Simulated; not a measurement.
Fe:

```xyz
1
Lattice="-1.4430 1.4430 1.4430 1.4430 -1.4430 1.4430 1.4430 1.4430 -1.4430" Properties=species:S:1:pos:R:3 pbc="T T T"
Fe    0.0000    0.0000    0.0000
```

Base run:

- Program: an electronic-structure code
- Functional: LDA
- Potentials or basis: all-electron LAPW, scalar-relativistic
- Cutoff: 303 eV
- Density cutoff: 1211 eV
- Basis error allowed: 0.001 eV/atom
- k mesh: 13 × 13 × 13
- Occupations: fermi-dirac, width 0.05 eV
- Spin: collinear spin, ferromagnetic start
- Starting moments: [3.0] μB

Its results: pressure -26.1 GPa; net moment 2.20 μB per cell; site moments Fe +2.24 μB.

Question: After a change of settings the same cell gave: pressure -2.8 GPa; net moment 2.19 μB per cell; site moments Fe +2.24 μB. Which change was it?
A. functional from LDA to PBEsol; potentials or basis from all-electron LAPW, scalar-relativistic to all-electron LAPW, inner shells corrected to Dirac's equation
B. functional from LDA to BLYP
C. functional from LDA to PBEsol; potentials or basis from all-electron LAPW, scalar-relativistic to all-electron PAW datasets made for the crystal
D. functional from LDA to r2SCAN

Answer: B.

BLYP binds less tightly than LDA, so the same cell stands under more pressure.

Caveats: so large a pressure means that the cell lies far from this level's equilibrium, or that cutoff or potentials fall short (some runs).

Not every run made on this cell is shown here.

Time and hardware: 16 timed runs behind this took 3.5 to 15 s of wall time each (median 8.5 s), on 2 threads of various AMD EPYC, Arm Neoverse and Intel Xeon processors. For example: PBEsol band structure (3 runs), 6 to 7.3 s each; BLYP band structure, 9.1 s; LDA band structure, 9.1 s; r2SCAN band structure, 15 s. The times give a sense of scale, and aren't a controlled comparison. The hosts were shared, so the times are rough. The program was a development build.
